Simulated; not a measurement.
## Ta (Im-3m), a vibration from a frozen displacement

Theory: DFT PBE, scalar-relativistic, plane waves, PAW. Cutoff 420 eV, Γ-centred 10×10×10 k-points, Gaussian smearing of 0.15 eV. Spin–orbit coupling is left out, which matters for the heavy elements here. No spin polarisation. Energies are free energies at this smearing, counted from the undisturbed cell; pressure is positive in compression.

Zero of the scan (as given, not relaxed at this level; it stands at 3.1 GPa):

```
CELL_PARAMETERS angstrom
-3.30256 -3.30256 3.30256
-3.30256 3.30256 -3.30256
3.30256 -3.30256 -3.30256
ATOMIC_POSITIONS crystal
Ta 0.50000 0.50000 0.50000
Ta 0.00000 0.50000 0.50000
Ta 0.50000 0.00000 0.50000
Ta 0.00000 0.00000 0.50000
Ta 0.50000 0.50000 0.00000
Ta 0.00000 0.50000 0.00000
Ta 0.50000 0.00000 0.00000
Ta 0.00000 0.00000 0.00000
```

Atom 1 (Ta) is moved by x along the Cartesian unit vector (0.000, 0.000, 1.000); the cell and all other atoms stay fixed. The cell's volume is 144.08 Å³; the moved atoms weigh 180.948 u together and the others 1266.635 u. Some rows repeat others by symmetry and weren't run.

| x (Å) | ΔE (meV/cell) | total force on the moved atoms along the move (eV/Å) | pressure (GPa) |
| --- | --- | --- | --- |
| -0.4500 | 1041.31 | 4.4932 | 6.6497 |
| -0.3938 | 803.10 | 3.9826 | 5.8504 |
| -0.3375 | 593.55 | 3.4584 | 5.1427 |
| -0.2813 | 414.38 | 2.9143 | 4.5344 |
| -0.2250 | 266.12 | 2.3500 | 4.0304 |
| -0.1688 | 150.19 | 1.7736 | 3.6374 |
| -0.1125 | 66.83 | 1.1866 | 3.3570 |
| -0.0563 | 16.75 | 0.5949 | 3.1906 |
| 0.0000 | 0.00 | 0.0000 | 3.1355 |
| 0.0563 | 16.75 | -0.5949 | 3.1906 |
| 0.1125 | 66.83 | -1.1866 | 3.3570 |
| 0.1688 | 150.19 | -1.7736 | 3.6374 |
| 0.2250 | 266.12 | -2.3500 | 4.0304 |
| 0.2813 | 414.38 | -2.9143 | 4.5344 |
| 0.3375 | 593.55 | -3.4584 | 5.1427 |
| 0.3938 | 803.10 | -3.9826 | 5.8504 |
| 0.4500 | 1041.31 | -4.4932 | 6.6497 |

Question: What frequency belongs to this motion?

Answer: The force constant is k = −dF/dx = 10.567 eV/Å², from the parabola through x = -0.0563, 0 and 0.0563. In every cell the moved atoms swing against the rest, so the mass is μ = m₁m₂/(m₁ + m₂) = 158.329 u, and ν̃ = 521.5 cm⁻¹ × √(|k|/μ) = 135 cm⁻¹, at this cell's pressure of 3.1 GPa. The pattern needn't be a normal mode: ν̃² is then a weighted mean of the squared nonzero frequencies at the zone centre of this cell, so it lies between the lowest and the highest of them.

Question: How far does the harmonic law reach?

Answer: At x = -0.450 Å, kx²/2 = 1069.87 meV against the computed 1041.31 meV (-2.7 %): the well is still close to harmonic there.

Question: The pressure changes with x². What does that say about the frequency under compression?

Answer: With E = k(V)x²/2, k ∝ V^(−2γ) and x scaling with the cell as V^(1/3), P − P0 = −∂E/∂V = (2γ − 2/3) ΔE/V. At x = 0.1125 Å, V(P − P0) = 144.08 × 0.22157 / 160.2 eV = 199.26 meV and ΔE = 66.83 meV, so γ = 1/3 + V(P − P0)/(2ΔE) = 1.82. This is the Grüneisen parameter of the motion under uniform scaling of the cell: shrinking the cell evenly by 1 % in volume raises the frequency by about 1.82 %.

In a metal these slopes depend on the k mesh and the smearing.

Cost: 9 runs of about 8.2 core-minutes in all, on Intel Xeon Platinum 8259CL (Skylake/Cascade Lake) (shared hosts).

The restoring force is stiff, and the modest frequency of 135 cm⁻¹ reflects tantalum's large mass rather than weak bonding. In this group 5 metal the d band is filled mainly in its bonding part, which gives strong cohesion and resists displacement of an atom from its site. Bcc tantalum has one atom per primitive cell and therefore no optical branch: the motion combines zone-boundary acoustic phonons folded into the larger cell, and its frequency shouldn't be read as a Raman or infrared line.

Inversion symmetry at the site removes the cubic term, so the slight softening at large amplitude is quartic in leading order. It doesn't conflict with the stiffening under compression. A displaced atom approaches some neighbours while receding from others, so much of the change in bond stiffness cancels, whereas uniform compression shortens every bond and steepens the repulsion throughout. The scan can't separate the longitudinal and transverse branches, so it doesn't show which of them drives the pressure response.
